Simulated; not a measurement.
A plane-wave DFT run (scalar-relativistic PAW potentials unless the input names others): input and command.

```yaml
crystal:
  lattice:
    - [4.8803694249, 0.0, 0.0]
    - [0.0, 4.8803694249, 0.0]
    - [0.0, 0.0, 3.1729276879]
  atoms:
    - { symbol: Hf, position: [0.0, 0.0, 0.0] }
    - { symbol: Hf, position: [0.5, 0.5, 0.5] }
    - { symbol: O, position: [0.1960449301, 0.8039550699, 0.5] }
    - { symbol: O, position: [0.3039550699, 0.3039550699, 0.0] }
    - { symbol: O, position: [0.6960449301, 0.6960449301, 0.0] }
    - { symbol: O, position: [0.8039550699, 0.1960449301, 0.5] }
basis:
  ecutwfc: 420
kpoints:
  mp_grid: { grid: [6, 6, 8] }
hamiltonian:
  xc: pbe
scf:
  occupations: { method: gaussian, width: 0.02 }
  mixing: { algorithm: broyden, beta: 1.5, ndim: 1, preconditioner: none }
  max_iter: 100
output:
  forces: true
  eigenvalues: true
  stress: true
```

```bash
dft run input.yaml --threads 1 --pin off --max-ram 2560MiB --backend cpu --events-out ev --progress --plain --runs-dir out
```

Question: What is wrong with this input?

Answer: The program refuses it, because of mixing far too strong (scf.mixing: not typed → {"algorithm": "broyden", "beta": 1.5, "ndim": 1, "preconditioner": "none"}). Without that key it is accepted.

Abridged log:
```
Error: invalid value for `scf.mixing.beta`: must be finite and in (0, 1]; got 1.5
```